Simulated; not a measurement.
input.yaml

```yaml
crystal:
  lattice:
    - [8.8472303876, 0.0, 0.0]
    - [0.0, 3.6296734751, 0.0]
    - [0.0, 0.0, 11.2961148034]
  atoms:
    - { symbol: Mg, position: [0.1842225486, 0.25, 0.0190318212] }
    - { symbol: Mg, position: [0.3157774514, 0.75, 0.5190318212] }
    - { symbol: Mg, position: [0.6842225486, 0.25, 0.4809681788] }
    - { symbol: Mg, position: [0.8157774514, 0.75, 0.9809681788] }
    - { symbol: H, position: [0.3125792405, 0.25, 0.2340350443] }
    - { symbol: H, position: [0.1874207595, 0.75, 0.7340350443] }
    - { symbol: H, position: [0.8125792405, 0.25, 0.2659649557] }
    - { symbol: H, position: [0.6874207595, 0.75, 0.7659649557] }
    - { symbol: H, position: [0.4490962592, 0.25, 0.1416613865] }
    - { symbol: H, position: [0.0509037408, 0.75, 0.6416613865] }
    - { symbol: H, position: [0.9490962592, 0.25, 0.3583386135] }
    - { symbol: H, position: [0.5509037408, 0.75, 0.8583386135] }
    - { symbol: Cl, position: [0.3094722775, 0.75, 0.9041991193] }
    - { symbol: Cl, position: [0.1905277225, 0.25, 0.4041991193] }
    - { symbol: Cl, position: [0.8094722775, 0.75, 0.5958008807] }
    - { symbol: Cl, position: [0.6905277225, 0.25, 0.0958008807] }
    - { symbol: Cl, position: [0.035462438, 0.75, 0.1255726032] }
    - { symbol: Cl, position: [0.464537562, 0.25, 0.6255726032] }
    - { symbol: Cl, position: [0.535462438, 0.75, 0.3744273968] }
    - { symbol: Cl, position: [0.964537562, 0.25, 0.8744273968] }
    - { symbol: O, position: [0.338672249, 0.25, 0.1494775235] }
    - { symbol: O, position: [0.161327751, 0.75, 0.6494775235] }
    - { symbol: O, position: [0.838672249, 0.25, 0.3505224765] }
    - { symbol: O, position: [0.661327751, 0.75, 0.8505224765] }
basis:
  ecutwfc: 420
kpoints:
  mp_grid: { grid: [2, 6, 2] }
hamiltonian:
  xc: pbe
  dispersion: d3bj
scf:
  occupations: { method: gaussian, width: 0.02 }
output:
  forces: true
  stress: true
  eigenvalues: true
  write_density: true
  write_potential: true
  elf: true
  volumetric_format: npy
relax:
  adjacent_minimum: "off"
  f_tol: 0.02
  max_steps: 70
  cell: { stress_tol: 0.1 }
```

Launched with
```bash
dft run input.yaml --threads 4 --pin off --max-ram 9216MiB --backend cpu --events-out ev --progress --plain --runs-dir out
```

All numbers below come from an electronic-structure code, DFT PBE+D3(BJ), scalar-relativistic, plane waves, PAW.

Abridged output (iterations and final results):

```
SCF iter   1: F=—  HF=-18756.699382 eV  |F-HF|=—  |Δ(HF+E_count)|=         —  Δρ=1.64e-3  dr2=1.51e-2  ethr=1.77e-3  ⟨swp⟩=6.7  Hψ=6439  notcnv=0  defer=113
SCF iter   2: F=—  HF=-18756.694353 eV  |F-HF|=—  |Δ(HF+E_count)|=   5.03e-3  Δρ=8.46e-4  dr2=2.09e-3  ethr=1.18e-5  ⟨swp⟩=2.7  Hψ=2694  notcnv=0  defer=289
SCF iter   3: F=—  HF=-18756.692592 eV  |F-HF|=—  |Δ(HF+E_count)|=   1.76e-3  Δρ=3.06e-4  dr2=4.88e-4  ethr=1.63e-6  ⟨swp⟩=2.0  Hψ=1833  notcnv=0  defer=289
SCF iter   4: F=—  HF=-18756.692338 eV  |F-HF|=—  |Δ(HF+E_count)|=   2.55e-4  Δρ=9.04e-5  dr2=4.71e-5  ethr=3.81e-7  ⟨swp⟩=2.0  Hψ=1688  notcnv=0  defer=289
SCF iter   5: F=—  HF=-18756.692036 eV  |F-HF|=—  |Δ(HF+E_count)|=   3.02e-4  Δρ=2.64e-5  dr2=3.08e-6  ethr=3.68e-8  ⟨swp⟩=2.0  Hψ=1695  notcnv=0  defer=289
SCF iter   6: F=—  HF=-18756.692038 eV  |F-HF|=—  |Δ(HF+E_count)|=   1.94e-6  Δρ=8.40e-6  dr2=2.70e-7  ethr=2.40e-9  ⟨swp⟩=2.3  Hψ=2040  notcnv=0  defer=289
SCF iter   7: F=-18756.692038 eV  HF=-18756.692038 eV  |F-HF|=5.26e-9  |Δ(HF+E_count)|=   2.76e-7  Δρ=1.91e-6  dr2=1.58e-8  ethr=7.81e-11  ⟨swp⟩=18.2  Hψ=12024  notcnv=0
SCF 1 converged in 7 iterations: F = -18756.692038 eV  dr2 = 1.58e-8
relax step   1: F+E_penalty+E_count = -18756.69203809 eV  Δ(F+E_penalty+E_count) = +0.000e0 eV  max|allowed force component| = 1.426e-2 eV/Å  Δτ_max = 0.0000 Å  P = -0.022 GPa  Ω = 362.747 Å³  (7 SCF iters, dr2 threshold 1.00e-7 eV, accepted)
Initial density: handed on by an earlier stage of this run
Initial wavefunctions: pseudopotential atomic-orbital guess (no wavefunctions were taken with the density)
SCF iter   1: F=—  HF=-18756.692357 eV  |F-HF|=—  |Δ(HF+E_count)|=         —  Δρ=2.99e-6  dr2=2.52e-8  ethr=4.91e-7  ⟨swp⟩=6.2  Hψ=10705  notcnv=0  defer=2
SCF iter   2: F=—  HF=-18756.692038 eV  |F-HF|=—  |Δ(HF+E_count)|=   3.19e-4  Δρ=2.47e-6  dr2=1.87e-8  ethr=1.97e-11  ⟨swp⟩=4.0  Hψ=3981  notcnv=0
SCF iter   3: F=—  HF=-18756.692038 eV  |F-HF|=—  |Δ(HF+E_count)|=   1.88e-9  Δρ=1.25e-6  dr2=5.53e-9  ethr=1.46e-11  ⟨swp⟩=2.4  Hψ=1954  notcnv=0
SCF iter   4: F=-18756.692038 eV  HF=-18756.692038 eV  |F-HF|=2.18e-10  |Δ(HF+E_count)|=   3.44e-9  Δρ=3.36e-7  dr2=4.99e-10  ethr=1.00e-12  ⟨swp⟩=9.4  Hψ=9016  notcnv=0
SCF 2 converged in 4 iterations: F = -18756.692038 eV  dr2 = 4.99e-10
SCF converged after 4 iterations
Free energy (F): -18756.692038 eV
Harris-Foulkes:  -18756.692038 eV  (|F-HF|=2.18e-10)
Internal energy: -18756.692038 eV  (E = F + TS)
E sigma→0 (E₀):  -18756.692038 eV
Fermi energy:    3.840869 eV
--- Per-component energies (eV) ---
  E_band       = -1910.802343
  E_kinetic    = 2414.724047
  E_local      = -11887.228702  (includes V_loc(G=0)·N_el)
  E_nonlocal   = 815.177997
  E_hartree    = 4292.792776
  E_xc         = -1341.689621
  E_vxc        = -1597.310411  (∫ρ·V_xc dr)
  E_paw        = -7085.753141  (= ΣΔE_a)
  E_vpaw       = -241.752648  (= ΣTr[D̂ρ^β])
  E_aug_tail   = 0.001495  (compensation charges beyond the density's cutoff)
  E_ewald      = -5961.568706
  E_disp       = -3.148183  (pairwise vdW)
  E_smearing   =  0.000000  (= −TS)
--- Forces (eV/Å), atoms counted from 1 ---
  atom   1  Mg    -0.00437502     0.00000000     0.00478008
  atom   2  Mg     0.00437502     0.00000000     0.00478008
  atom   3  Mg    -0.00437502     0.00000000    -0.00478008
  atom   4  Mg     0.00437502     0.00000000    -0.00478008
  atom   5  H      0.00869736     0.00000000    -0.01425842
  atom   6  H     -0.00869736     0.00000000    -0.01425842
  atom   7  H      0.00869736     0.00000000     0.01425842
  atom   8  H     -0.00869736     0.00000000     0.01425842
  atom   9  H      0.00817375     0.00000000     0.00166996
  atom  10  H     -0.00817375     0.00000000     0.00166996
  atom  11  H      0.00817375     0.00000000    -0.00166996
  atom  12  H     -0.00817375     0.00000000    -0.00166996
  atom  13  Cl     0.00782922     0.00000000    -0.00222318
  atom  14  Cl    -0.00782922     0.00000000    -0.00222318
  atom  15  Cl     0.00782922     0.00000000     0.00222318
  atom  16  Cl    -0.00782922     0.00000000     0.00222318
  atom  17  Cl     0.00107161     0.00000000     0.00285744
  atom  18  Cl    -0.00107161     0.00000000     0.00285744
  atom  19  Cl     0.00107161     0.00000000    -0.00285744
  atom  20  Cl    -0.00107161     0.00000000    -0.00285744
  atom  21  O     -0.00337362     0.00000000     0.00145390
  atom  22  O      0.00337362     0.00000000     0.00145390
  atom  23  O     -0.00337362     0.00000000    -0.00145390
  atom  24  O      0.00337362     0.00000000    -0.00145390
--- Stress (GPa, compression-positive) ---
       -0.042624       0.000000       0.000000
        0.000000       0.026817       0.000000
        0.000000       0.000000      -0.050599
  P = ⅓ Tr σ = -0.0221 GPa (-0.221 kbar)
--- Band table (eV; the first three rows and the last of 16) ---
  k-point 0: bands = ["-72.0267", "-72.0267", "-72.0266", "-72.0266", "-38.7980", "-38.7980", "-38.7973", "-38.7973", "-38.7883", "-38.7883", "-38.7878", "-38.7878", "-38.7602", "-38.7602", "-38.7591", "-38.7591", "-17.7382", "-17.7274", "-17.7239", "-17.7203", "-12.2384", "-12.2060", "-11.7960", "-11.7912", "-11.7228", "-11.6482", "-11.6226", "-11.5967", "-5.8357", "-5.7473", "-5.7366", "-5.6685", "-3.3717", "-3.1502", "-3.1177", "-3.1154", "-1.5387", "-1.4856", "-1.3919", "-1.2462", "-0.7648", "-0.1899", "-0.1589", "-0.0050", "0.0131", "0.0548", "0.0748", "0.1575", "0.1877", "0.2913", "0.4319", "0.5154", "0.5929", "0.6339", "0.6383", "0.7008", "0.7347", "0.7702", "0.8697", "0.8891", "0.904 ...
  k-point 1: bands = ["-72.0267", "-72.0267", "-72.0266", "-72.0266", "-38.7980", "-38.7980", "-38.7973", "-38.7973", "-38.7883", "-38.7883", "-38.7878", "-38.7878", "-38.7602", "-38.7602", "-38.7591", "-38.7591", "-17.7339", "-17.7339", "-17.7210", "-17.7210", "-12.2240", "-12.2240", "-11.7877", "-11.7877", "-11.6915", "-11.6915", "-11.6080", "-11.6080", "-5.7919", "-5.7919", "-5.7019", "-5.7019", "-3.2574", "-3.2574", "-3.1219", "-3.1219", "-1.6107", "-1.6107", "-1.2595", "-1.2595", "-0.4264", "-0.4264", "-0.0771", "-0.0771", "-0.0392", "-0.0392", "0.2051", "0.2051", "0.2856", "0.2856", "0.5071", "0.5071", "0.5193", "0.5193", "0.6795", "0.6795", "0.8241", "0.8241", "0.8354", "0.8354", "0.8 ...
  k-point 2: bands = ["-72.0267", "-72.0267", "-72.0266", "-72.0266", "-38.7978", "-38.7978", "-38.7972", "-38.7972", "-38.7893", "-38.7893", "-38.7889", "-38.7889", "-38.7601", "-38.7601", "-38.7591", "-38.7591", "-17.7275", "-17.7182", "-17.7144", "-17.7112", "-12.1466", "-12.1157", "-11.7411", "-11.7329", "-11.6725", "-11.6142", "-11.6024", "-11.5575", "-5.8198", "-5.7440", "-5.7193", "-5.6606", "-3.3053", "-3.1671", "-3.1195", "-3.0863", "-1.4711", "-1.4026", "-1.3274", "-1.2279", "-0.8273", "-0.5115", "-0.4434", "-0.3510", "-0.1985", "-0.1099", "-0.0173", "0.0635", "0.1126", "0.2343", "0.2713", "0.2829", "0.3237", "0.4123", "0.4495", "0.5027", "0.5086", "0.5829", "0.6752", "0.7588", "0. ...
  k-point 15: bands = ["-72.0265", "-72.0265", "-72.0265", "-72.0265", "-38.7971", "-38.7971", "-38.7971", "-38.7971", "-38.7923", "-38.7923", "-38.7923", "-38.7923", "-38.7594", "-38.7594", "-38.7594", "-38.7594", "-17.6889", "-17.6889", "-17.6889", "-17.6889", "-11.7013", "-11.7013", "-11.7013", "-11.7013", "-11.4976", "-11.4976", "-11.4976", "-11.4976", "-5.7018", "-5.7018", "-5.7018", "-5.7018", "-3.1606", "-3.1606", "-3.1606", "-3.1606", "-1.5834", "-1.5834", "-1.5834", "-1.5834", "-1.3001", "-1.3001", "-1.3001", "-1.3001", "-0.6168", "-0.6168", "-0.6168", "-0.6168", "0.0348", "0.0348", "0.0348", "0.0348", "0.2842", "0.2842", "0.2842", "0.2842", "0.5664", "0.5664", "0.5664", "0.5664", " ...
--- Relaxed structure (1 steps of the walk, 1 accepted, 1 SCFs on fresh bases) ---
  F+E_penalty+E_count = -18756.69203810 eV   max|allowed force component| = 1.426e-2 eV/Å   (the final SCF, on the basis selected at the relaxed cell)
  cell:  # Å, volume = 362.7471 Å³
    - [8.8472303876, 0.0, 0.0]
    - [0.0, 3.6296734751, 0.0]
    - [0.0, 0.0, 11.2961148034]
  atoms:
    - { symbol: Mg, position: [0.1842225486, 0.24999999, 0.01903182] }
    - { symbol: Mg, position: [0.3157774514, 0.74999999, 0.5190318212] }
    - { symbol: Mg, position: [0.68422254, 0.24999999, 0.48096817] }
    - { symbol: Mg, position: [0.8157774514, 0.74999999, 0.9809681788] }
    - { symbol: H, position: [0.31257924, 0.24999999, 0.23403504] }
    - { symbol: H, position: [0.18742075, 0.74999999, 0.73403504] }
    - { symbol: H, position: [0.8125792405, 0.24999999, 0.2659649557] }
    - { symbol: H, position: [0.68742075, 0.74999999, 0.76596495] }
    - { symbol: H, position: [0.4490962592, 0.24999999, 0.14166138] }
    - { symbol: H, position: [0.0509037408, 0.74999999, 0.64166138] }
    - { symbol: H, position: [0.9490962592, 0.24999999, 0.3583386135] }
    - { symbol: H, position: [0.5509037408, 0.74999999, 0.85833861] }
    - { symbol: Cl, position: [0.3094722775, 0.74999999, 0.90419911] }
    - { symbol: Cl, position: [0.1905277225, 0.24999999, 0.40419911] }
    - { symbol: Cl, position: [0.80947227, 0.74999999, 0.5958008807] }
    - { symbol: Cl, position: [0.6905277225, 0.24999999, 0.09580088] }
    - { symbol: Cl, position: [0.035462438, 0.74999999, 0.12557260] }
    - { symbol: Cl, position: [0.464537562, 0.24999999, 0.6255726032] }
    - { symbol: Cl, position: [0.535462438, 0.74999999, 0.3744273968] }
    - { symbol: Cl, position: [0.964537562, 0.24999999, 0.8744273968] }
    - { symbol: O, position: [0.338672249, 0.24999999, 0.1494775235] }
    - { symbol: O, position: [0.161327751, 0.74999999, 0.64947752] }
    - { symbol: O, position: [0.838672249, 0.24999999, 0.35052247] }
    - { symbol: O, position: [0.661327751, 0.74999999, 0.85052247] }
```

The relaxation met its thresholds.

It took 14 s on 4 threads of Intel(R) Xeon(R) 6975P-C (Granite Rapids), on a shared host, peak memory 1.2 GiB.